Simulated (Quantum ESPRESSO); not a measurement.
The system is LaSb.

```
La Sb
1.0
     0.00000    3.24500    3.24500
     3.24500    0.00000    3.24500
     3.24500    3.24500    0.00000
La Sb
1 1
Direct
  0.00000 0.00000 0.00000
  0.50000 0.50000 0.50000
```

Base run:

- Program: Quantum ESPRESSO 7.5
- Functional: PBEsol
- Potentials or basis: GBRV 1.5 PBEsol
- Cutoff: 612 eV
- Density cutoff: 4898 eV
- k mesh: 7 × 7 × 7
- Occupations: fermi-dirac, width 0.05 eV
- Spin: no spin polarisation

Its results: band gap on the k mesh none (metal or under the smearing width); pressure -1.0 GPa.

Task: The run is repeated on the same cell with these changes: functional from PBEsol to LDA; potentials or basis from GBRV 1.5 PBEsol to GBRV 1.5 LDA. What comes out?

Result: Band gap on the k mesh none (metal or under the smearing width); pressure -2.4 GPa.

Caveats: some levels on the path didn't converge.

Not every run made on this cell is shown here.

Wall time of the runs with 2 atoms in the input: LDA band structure, 38 s; PBEsol band structure, 40 s. They ran on 2 MPI ranks of Intel Xeon 6975P-C (Granite Rapids). Each time covers all that its run computed. The hosts were shared, so the times are rough.
